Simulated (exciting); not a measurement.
# LiBr (Fm-3m) in exciting: reference runs

Aim: a first look at LiBr with PBE, on the cell as given.

Program: exciting sodium. These are calculated values, not measurements. Logs are shortened: lines on timing, memory, paths and dates and some standing lists are left out, and cuts for length are marked.

## Step 1: Starting point

The structure is cubic, space group Fm-3m (No. 225). The conventional cell has a = 5.501 Å, b = 5.501 Å, c = 5.501 Å, α = 90.00°, β = 90.00°, γ = 90.00°. Br (site symmetry m-3m) has 6 Li at 2.75 Å as nearest neighbours. Li (site symmetry m-3m) has 6 Br at 2.75 Å as nearest neighbours.

## Step 2: Single point, PBE

Input file input.xml:

```xml
<input>
  <title>LiBr</title>
  <structure speciespath="./" tshift="false">
    <crystal scale="1">
      <basevect>0.000000000000 5.197975164702 5.197975164702</basevect>
      <basevect>5.197975164702 0.000000000000 5.197975164702</basevect>
      <basevect>5.197975164702 5.197975164702 0.000000000000</basevect>
    </crystal>
    <species speciesfile="Br.xml" rmt="2">
      <atom coord="0.500000000000 0.500000000000 0.500000000000"/>
    </species>
    <species speciesfile="Li.xml" rmt="1.7">
      <atom coord="0.000000000000 0.000000000000 0.000000000000"/>
    </species>
  </structure>
  <groundstate do="fromscratch" ngridk="8 8 8" rgkmax="7.6" gmaxvr="14" lmaxapw="10" lmaxmat="10" lmaxvr="8" xctype="GGA_PBE" stype="Fermi Dirac" swidth="0.00183747" nempty="10" ValenceRelativity="zora" epsengy="1e-05" epspot="1e-05" maxscl="60" tforce="true" outputlevel="normal"/>
</input>
```

Potentials or basis: all-electron LAPW+lo, shipped species files, valence relativity zora.

Run with:

```
$ OMP_NUM_THREADS=1 exciting_smp
```

INFO.OUT:

```text
================================================================================
EXCITING SODIUM started
[... 10 lines left out ...]

 Lattice vectors (cartesian) :
      0.0000000000      5.1979751647      5.1979751647
      5.1979751647      0.0000000000      5.1979751647
      5.1979751647      5.1979751647      0.0000000000

 Reciprocal lattice vectors (cartesian) :
     -0.6043877768      0.6043877768      0.6043877768
      0.6043877768     -0.6043877768      0.6043877768
      0.6043877768      0.6043877768     -0.6043877768

 Unit cell volume                           :     280.8876186233
 Brillouin zone volume                      :       0.8830941522

 Species :    1 (Br)
     parameters loaded from                 :    Br.xml
     name                                   :    bromine
     nuclear charge                         :     -35.00000000
     electronic charge                      :      35.00000000
     atomic mass                            :  145656.08150000
     muffin-tin radius                      :       2.00000000
     # of radial points in muffin-tin       :     350

     atomic positions (lattice) :
       1 :   0.50000000  0.50000000  0.50000000

 Species :    2 (Li)
     parameters loaded from                 :    Li.xml
     name                                   :    lithium
     nuclear charge                         :      -3.00000000
     electronic charge                      :       3.00000000
     atomic mass                            :   12652.66897000
     muffin-tin radius                      :       1.70000000
     # of radial points in muffin-tin       :     250

     atomic positions (lattice) :
       1 :   0.00000000  0.00000000  0.00000000

 Total number of atoms per unit cell        :       2

 Spin treatment                             :    spin-unpolarised

 Number of Bravais lattice symmetries       :      48
 Number of crystal symmetries               :      48

 k-point grid                               :       8    8    8
 Total number of k-points                   :      29
 k-point set is reduced with crystal symmetries

 R^MT_min * |G+k|_max (rgkmax)              :       7.60000000
 Species with R^MT_min                      :       2 (Li)
 Maximum |G+k| for APW functions            :       4.47058824
 Maximum |G| for potential and density      :      14.00000000

 G-vector grid sizes                        :      36    36    36
 Total number of G-vectors                  :   13107

 Maximum angular momentum used for
     APW functions                          :      10
     computing H and O matrix elements      :      10
     potential and density                  :       8
     inner part of muffin-tin               :       2

 Total nuclear charge                       :     -38.00000000
 Total electronic charge                    :      38.00000000
 Total core charge                          :      18.00000000
 Total valence charge                       :      20.00000000

 Number of empty states                     :      10
 Total number of valence states             :      21

 Maximum Hamiltonian size                   :     461
 Maximum number of plane-waves              :     444
 Total number of local-orbitals             :      17

 Exchange-correlation type                  :      20
[... 23 lines left out ...]
+ SCF iteration number :    1                                                  +
++++++++++++++++++++++++++++++++++++++++++++++++++++++++++++++++++++++++++++++++
 Total energy                               :     -2616.28834818
 _______________________________________________________________
 Fermi energy                               :         0.11988063
 Kinetic energy                             :      2679.05894751
 Coulomb energy                             :     -5201.08631303
 Exchange energy                            :       -92.46434156
 Correlation energy                         :        -1.79664111

 DOS at Fermi energy (states/Ha/cell)       :         0.00000000

 Electron charges :
     core                                   :        18.00000000
     core leakage                           :         0.00038154
     valence                                :        20.00000000
     interstitial                           :         3.65060434
     charge in muffin-tin spheres :
                  atom     1    Br          :        32.29598832
                  atom     2    Li          :         2.05340734
     total charge in muffin-tins            :        34.34939566
     total charge                           :        38.00000000

 Estimated fundamental gap                  :         0.18370454
        valence-band maximum at    1      0.0000  0.0000  0.0000
     conduction-band minimum at    1      0.0000  0.0000  0.0000

++++++++++++++++++++++++++++++++++++++++++++++++++++++++++++++++++++++++++++++++
+ SCF iteration number :    2                                                  +
++++++++++++++++++++++++++++++++++++++++++++++++++++++++++++++++++++++++++++++++
 Total energy                               :     -2615.27638911
 _______________________________________________________________
 Fermi energy                               :         0.12448415
 Kinetic energy                             :      2679.66616317
 Coulomb energy                             :     -5200.70660776
 Exchange energy                            :       -92.43947634
 Correlation energy                         :        -1.79646817

 DOS at Fermi energy (states/Ha/cell)       :         0.00000000

 Electron charges :
     core                                   :        18.00000000
     core leakage                           :         0.00038331
     valence                                :        20.00000000
     interstitial                           :         3.67626870
     charge in muffin-tin spheres :
                  atom     1    Br          :        32.26813052
                  atom     2    Li          :         2.05560077
     total charge in muffin-tins            :        34.32373130
     total charge                           :        38.00000000
[... 439 lines left out ...]
++++++++++++++++++++++++++++++++++++++++++++++++++++++++++++++++++++++++++++++++
+ SCF iteration number :   16                                                  +
++++++++++++++++++++++++++++++++++++++++++++++++++++++++++++++++++++++++++++++++
 Total energy                               :     -2614.29559501
 _______________________________________________________________
 Fermi energy                               :         0.13332791
 Kinetic energy                             :      2680.24023299
 Coulomb energy                             :     -5200.32303660
 Exchange energy                            :       -92.41663844
 Correlation energy                         :        -1.79615295

 DOS at Fermi energy (states/Ha/cell)       :         0.00000000

 Electron charges :
     core                                   :        18.00000000
     core leakage                           :         0.00038285
     valence                                :        20.00000000
     interstitial                           :         3.70568257
     charge in muffin-tin spheres :
                  atom     1    Br          :        32.23588238
                  atom     2    Li          :         2.05843505
     total charge in muffin-tins            :        34.29431743
     total charge                           :        38.00000000

 Estimated fundamental gap                  :         0.18157017
        valence-band maximum at    1      0.0000  0.0000  0.0000
     conduction-band minimum at    1      0.0000  0.0000  0.0000

 RMS change in effective potential (target) :  0.294035E-07  ( 0.100000E-04)
 Absolute change in total energy   (target) :  0.317460E-05  ( 0.100000E-04)
 Charge distance                   (target) :  0.333033E-08  ( 0.100000E-04)
 Abs. change in max-nonIBS-force   (target) :   0.00000      ( 0.500000E-04)

++++++++++++++++++++++++++++++++++++++++++++++++++++++++++++++++++++++++++++++++
| Convergency criteria checked for the last 2 iterations                       +
| Convergence targets achieved. Performing final SCF iteration                 +
++++++++++++++++++++++++++++++++++++++++++++++++++++++++++++++++++++++++++++++++
 Total energy                               :     -2614.29559325
 _______________________________________________________________
 Fermi energy                               :         0.13332792
 Kinetic energy                             :      2680.24023367
 Coulomb energy                             :     -5200.32303559
 Exchange energy                            :       -92.41663837
 Correlation energy                         :        -1.79615295

 DOS at Fermi energy (states/Ha/cell)       :         0.00000000

 Electron charges :
     core                                   :        18.00000000
     core leakage                           :         0.00038285
     valence                                :        20.00000000
     interstitial                           :         3.70568260
     charge in muffin-tin spheres :
                  atom     1    Br          :        32.23588234
                  atom     2    Li          :         2.05843505
     total charge in muffin-tins            :        34.29431740
     total charge                           :        38.00000000

 Estimated fundamental gap                  :         0.18157016
        valence-band maximum at    1      0.0000  0.0000  0.0000
     conduction-band minimum at    1      0.0000  0.0000  0.0000

++++++++++++++++++++++++++++++++++++++++++++++++++++++++++++++++++++++++++++++++
+ Self-consistent loop stopped                                                 +
++++++++++++++++++++++++++++++++++++++++++++++++++++++++++++++++++++++++++++++++
 STATE.OUT is written

--------------------------------------------------------------------------------
- Writing atomic positions and forces                                          -
--------------------------------------------------------------------------------

 Atomic positions (lattice) :
 atom     1  Br  :     0.50000000    0.50000000    0.50000000
 atom     2  Li  :     0.00000000    0.00000000    0.00000000

 Total atomic forces including IBS (cartesian) :
 atom     1  Br  :     0.00000000    0.00000000   -0.00000000
 atom     2  Li  :     0.00000000   -0.00000000    0.00000000

 Atomic force components including IBS (cartesian) :
 atom     1  Br  :    -0.00000000    0.00000000   -0.00000000   HF force
                 :    -0.00000000    0.00000000    0.00000000   core correction
                 :     0.00000000   -0.00000000    0.00000000   IBS correction
 atom     2  Li  :     0.00000000   -0.00000000    0.00000000   HF force
                 :     0.00000000   -0.00000000    0.00000000   core correction
                 :    -0.00000000    0.00000000   -0.00000000   IBS correction

********************************************************************************
[... 7 lines left out ...]
| EXCITING SODIUM stopped                                                      =
================================================================================
```

Run time: 1.7 min. Hardware: 1 thread of Arm Neoverse V2, shared host; peak memory 0.14 GiB.

What came out:

| Property | Result |
| --- | --- |
| Free energy | -71138.6071 eV |
| Band gap on the k mesh | 4.94 eV, direct |
| All electrons inside the program's atomic spheres | Br 32.24; Li 2.06 (radii Br 2.0, Li 1.7 bohr) |

Levels at points of the mesh, in eV from the valence-band top:
```tsv
k point	band 8	band 9	band 10	band 11	band 12	band 13
(0.00, 0.00, 0.00)	0.00	0.00	0.00	4.94	10.52	10.52
(0.50, 0.00, 0.00)	-2.87	-0.26	-0.26	5.63	8.11	8.11
(0.50, 0.50, 0.00)	-2.87	-1.13	-1.13	6.24	7.13	11.62
```

Caveat: this treatment of relativity tilts energy against volume in heavier elements, by up to 2 % in the volume.
